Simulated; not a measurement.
The cell comes from COD entry 1532773, which wasn't checked; take it as a given geometry.

Below is the log of a run of the program.

```
hamiltonian.pseudopotentials.datasets: crystal makes datasets for this crystal and solves the spheres of its atoms anew in each pass: cutoff 380.0 eV, the density's 1520.0 eV; for an error of 0.50 meV an atom under PBE, 1.5 meV for the cell; an energy difference from a run of another recipe may be off by several times the error for the cell, under r2SCAN by more, where some 0.1 meV an atom stays at smaller errors; O in spheres of 0.995 Å, 6 of its electrons in bands; Ti in spheres of 1.138 Å, 12 of its electrons in bands
band count auto-derived: 25 (N_el = 30.0; filled up to band 15; 19 by the electrons, moments and atoms)
Engine: dft
Pseudopotentials: kind: all_electron
Pseudopotential: Ti, paw, valence charge 12, recommended cutoff 380 eV (normal), Koelling and Harmon's equation, gaussian nucleus
Pseudopotential: O, paw, valence charge 6, recommended cutoff 380 eV (normal), Koelling and Harmon's equation, gaussian nucleus
Functional definition: PBE
  parameter kappa = 0.804
  parameter beta = 0.06672455060314922
  exchange = pbe_x(kappa = kappa, mu = beta*pi^2/3)
  correlation = pbe_c(beta = beta)
Crystal: 3 atoms, lattice volume = 34.787 Å³
Basis set: ecut = 380 eV, 579 PW (Γ), exchange–correlation on 40×40×60 points (8 copies of the dense FFT grid, shifted against one another)
Bands: 25, of which v1, the nominal top of the filled ones, is band 15 counted from 1 (14 counted from 0)
Symmetry: 12 space group operations
Space group: P-3m1 (ITA 164), of the structure as read, at distance tolerance 3.3e-5 Å
k-points: 126 of 1183
Non-local potential: Ti, projectors of the file, l = 0: 2, l = 1: 2, l = 2: 2
Non-local potential: O, projectors of the file, l = 0: 1, l = 1: 2
PAW form: soft (Blöchl's): semilocal exchange-correlation on the pseudo side does not see the compensation charge
PAW one-centre angular grid: Ti, 590 points (default); XC on its mesh's 1889 points in the sphere
PAW one-centre angular grid: O, 110 points (default); XC on its mesh's 1943 points in the sphere
Initial density: superposition of atomic densities (neutral atoms: chi_scale 0, normalization atom)
Initial wavefunctions: pseudopotential atomic-orbital guess
Functional: x = pbe(κ = 0.804, μ = 0.2195149727645171), c = pbe(β = 0.06672455060314922)
iter 1 solved again at ethr=1.85e-2 eV; its pass at ethr=1.00e-1 eV (dr2=5.54e0 eV) is discarded
SCF iter   1: F=—  HF=-48519.260815 eV  |F-HF|=—  |Δ(HF+E_count)|=         —  Δρ=1.27e-1  dr2=5.57e0  ethr=1.85e-2  ⟨swp⟩=2.0  Hψ=15875  notcnv=0
preconditioner: auto → none  [metal: Δε(μ)=0.034 eV  Ē_g=11.489 eV  σ=0.030 eV  W_gap=0.26  n_scr=8 (ndim 8)  ℏωp=23.6 eV  f_vac=0.000  D(μ)=0.84/eV (n_scr^D=2)  sad-step TF]
SCF iter   2: F=—  HF=-48518.049987 eV  |F-HF|=—  |Δ(HF+E_count)|=    1.21e0  Δρ=3.98e-2  dr2=8.28e-1  ethr=1.85e-2  ⟨swp⟩=2.9  Hψ=6667  notcnv=0
SCF iter   3: F=—  HF=-48517.928153 eV  |F-HF|=—  |Δ(HF+E_count)|=   1.22e-1  Δρ=2.95e-2  dr2=4.33e-1  ethr=2.76e-3  ⟨swp⟩=3.8  Hψ=8159  notcnv=0  defer=14
SCF iter   4: F=—  HF=-48517.844105 eV  |F-HF|=—  |Δ(HF+E_count)|=   8.40e-2  Δρ=1.35e-2  dr2=4.37e-2  ethr=1.44e-3  ⟨swp⟩=3.5  Hψ=8565  notcnv=0  defer=3
iter 5 solved again at ethr=8.57e-6 eV; its pass at ethr=1.46e-4 eV (dr2=2.57e-3 eV) is discarded
SCF iter   5: F=—  HF=-48517.847621 eV  |F-HF|=—  |Δ(HF+E_count)|=   3.52e-3  Δρ=3.87e-3  dr2=2.53e-3  ethr=8.57e-6  ⟨swp⟩=2.1  Hψ=13238  notcnv=0  defer=3
SCF iter   6: F=—  HF=-48517.848483 eV  |F-HF|=—  |Δ(HF+E_count)|=   8.62e-4  Δρ=1.16e-3  dr2=2.14e-4  ethr=8.43e-6  ⟨swp⟩=2.4  Hψ=5139  notcnv=0  defer=4
SCF iter   7: F=—  HF=-48517.848647 eV  |F-HF|=—  |Δ(HF+E_count)|=   1.64e-4  Δρ=2.94e-4  dr2=2.47e-5  ethr=7.14e-7  ⟨swp⟩=2.7  Hψ=6815  notcnv=0  defer=1
SCF iter   8: F=—  HF=-48517.848617 eV  |F-HF|=—  |Δ(HF+E_count)|=   3.03e-5  Δρ=3.76e-5  dr2=1.46e-7  ethr=8.24e-8  ⟨swp⟩=3.0  Hψ=6286  notcnv=0
SCF iter   9: F=-48517.848617 eV  HF=-48517.848617 eV  |F-HF|=9.48e-9  |Δ(HF+E_count)|=   8.17e-8  Δρ=1.50e-5  dr2=2.49e-8  ethr=4.86e-10  ⟨swp⟩=3.0  Hψ=6034  notcnv=0
SCF 1 converged in 9 iterations: F = -48517.848615 eV  dr2 = 2.49e-8
  Residual-converged pass: ⟨swp⟩=3.1  Hψ=6691  notcnv=0  max |occ|·‖R‖ = 6.4e-6 eV (tolerance 6.5e-6 eV)  dr2=2.48e-8  dr2_onsite=4.02e-8  max |Δocc| = 1.7e-10
  greatest PAW one-centre occupation: 0.992 electrons in one spin orbital (limit 2), on the Ti atom at site 1 (counted from 0), in its partial waves of l = 0
NSCF: frozen V_eff on 65 k-points
SCF converged after 9 iterations
Free energy (F): -48517.848615 eV
Harris-Foulkes:  -48517.848615 eV  (|F-HF|=9.48e-9)
Internal energy: -48517.846196 eV  (E = F + TS)
E sigma→0 (E₀):  -48517.847406 eV
Entropy (-TS):   -0.002419 eV (-0.806 meV/atom)
Past the cutoff: the bands carry plane waves up to 1.75 times it, of which those up to 1.5 times it add -0.000232 eV an atom, each by itself; the spheres take 0.000119 eV an atom off the energy for waves past 1.75 times it
By the cutoff:   a pressure is off by up to 0.006 GPa (1.2 times the spheres' own share and the shells' term, over an atom's volume, and 0.004 GPa: a bound that held against runs at twice the plane waves)
Past the cutoffs: a stress includes 0.0019 GPa for waves and charges beyond them, in addition to the slope of what the spheres take
In the spheres:  the bands' charges fall short by 4.4e-7 e at most (sound up to 1e-3)
Fermi energy:    16.611046 eV
--- Per-component energies (eV) ---
  The terms above E_closure are by the made datasets' own strengths, without shells solved beside the bands.
--- Forces (eV/Å), atoms counted from 1 ---
  atom   1  Ti    -0.00000000     0.00000000    -1.08748776
  atom   2  Ti     0.00000000    -0.00000000     1.08748776
  atom   3  O      0.00000000     0.00000000     0.00000000
  max |Σ_I F_I| component: 1.85e-17 eV/Å
--- Stress (GPa, compression-positive) ---
        9.927629       0.000000       0.000000
        0.000000       9.927629       0.000000
        0.000000       0.000000      15.797880
  P = ⅓ Tr σ = 11.8844 GPa (118.844 kbar)
--- PAW observables at the nuclei: V_zz in 10²¹ V/m², potentials from the cell's mean, atoms counted from 1 ---
  atom   1  Ti V_zz =    -0.737206   η = 0.0000   by run symmetry: allowed
            electrostatic potential = -2533.787012 V   contact ρ = 56834.861209 e/Å³
  atom   2  Ti V_zz =    -0.737206   η = 0.0000   by run symmetry: allowed
            electrostatic potential = -2533.787012 V   contact ρ = 56834.861209 e/Å³
  atom   3  O  V_zz =    -0.700805   η = 0.0000   by run symmetry: allowed
            electrostatic potential = -627.963028 V   contact ρ = 2157.198375 e/Å³
--- Band table (eV; the first three rows and the last of 126) ---
  k-point 0: bands = ["-40.5691", "-40.3871", "-17.3132", "-16.5334", "-16.5334", "-16.4229", "-16.4076", "-16.4076", "-4.5179", "8.9581", "10.8004", "10.8004", "12.8370", "16.1192", "16.9390", "17.0152", "17.0152", "17.5013", "17.5013", "17.9361", "17.9361", "20.7269"]
  k-point 1: bands = ["-40.5638", "-40.3925", "-17.2755", "-16.5310", "-16.5310", "-16.4659", "-16.4100", "-16.4100", "-4.5035", "8.8543", "10.7822", "10.7822", "13.0810", "15.8889", "16.9902", "16.9902", "17.1980", "17.4844", "17.4844", "18.1620", "18.1620", "20.5328"]
  k-point 2: bands = ["-40.5506", "-40.4061", "-17.1715", "-16.5816", "-16.5252", "-16.5252", "-16.4158", "-16.4158", "-4.4711", "8.6457", "10.7423", "10.7423", "13.6822", "15.5044", "16.8137", "16.8137", "17.6170", "17.8379", "17.8379", "18.4863", "18.4863", "20.0115"]
  k-point 125: bands = ["-40.3912", "-40.3796", "-17.0561", "-17.0532", "-16.9285", "-16.7986", "-16.5298", "-16.5109", "-3.9622", "8.8664", "9.1983", "9.7100", "14.8989", "15.6494", "15.6805", "17.8309", "17.9583", "18.4051", "19.3367", "19.4180", "19.7464", "20.1790"]
```

The cell and starting positions:

```
CELL_PARAMETERS angstrom
2.91940 0.00000 0.00000
-1.45970 2.52827 0.00000
0.00000 0.00000 4.71300
ATOMIC_POSITIONS crystal
Ti 0.66667 0.33333 0.27874
Ti 0.33333 0.66667 0.72126
O 0.00000 0.00000 0.00000
```

Parts of the input that the log doesn't repeat:

```yaml
  band_path:
    path:
      - [0.0, 0.0, 0.0]
      - [0.5, 0.0, 0.0]
      - [0.3333333333, 0.3333333333, 0.0]
      - [0.0, 0.0, 0.0]
      - [0.0, 0.0, 0.5]
      - [0.5, 0.0, 0.5]
      - [0.3333333333, 0.3333333333, 0.5]
      - [0.0, 0.0, 0.5]
      - [0.5, 0.0, 0.5]
    npoints: 8
output:
  forces: true
  stress: true
  eigenvalues: true
  efg: { contact_densities: true }
```

Q: Write the input that produced this log.

A: 
```yaml
crystal:
  lattice:
    - [2.9193980238, 0.0, 0.0]
    - [-1.4596990119, 2.5282728524, 0.0]
    - [0.0, 0.0, 4.713]
  atoms:
    - { symbol: Ti, position: [0.6666666667, 0.3333333333, 0.27874] }
    - { symbol: Ti, position: [0.3333333333, 0.6666666667, 0.72126] }
    - { symbol: O, position: [0.0, 0.0, 0.0] }
kpoints:
  mp_grid: { grid: [13, 13, 7] }
  band_path:
    path:
      - [0.0, 0.0, 0.0]
      - [0.5, 0.0, 0.0]
      - [0.3333333333, 0.3333333333, 0.0]
      - [0.0, 0.0, 0.0]
      - [0.0, 0.0, 0.5]
      - [0.5, 0.0, 0.5]
      - [0.3333333333, 0.3333333333, 0.5]
      - [0.0, 0.0, 0.5]
      - [0.5, 0.0, 0.5]
    npoints: 8
scf:
  occupations: { method: fermi_dirac, width: 0.03 }
hamiltonian:
  xc: pbe
  pseudopotentials: { kind: all_electron, datasets: crystal }
output:
  forces: true
  stress: true
  eigenvalues: true
  efg: { contact_densities: true }
```
This is the input that was run; digits and keys that the log doesn't show could differ in an equivalent one.

The run behind this (3 atoms in its input) needed 20 s of wall time on one thread (processor not recorded). The program was a development build.
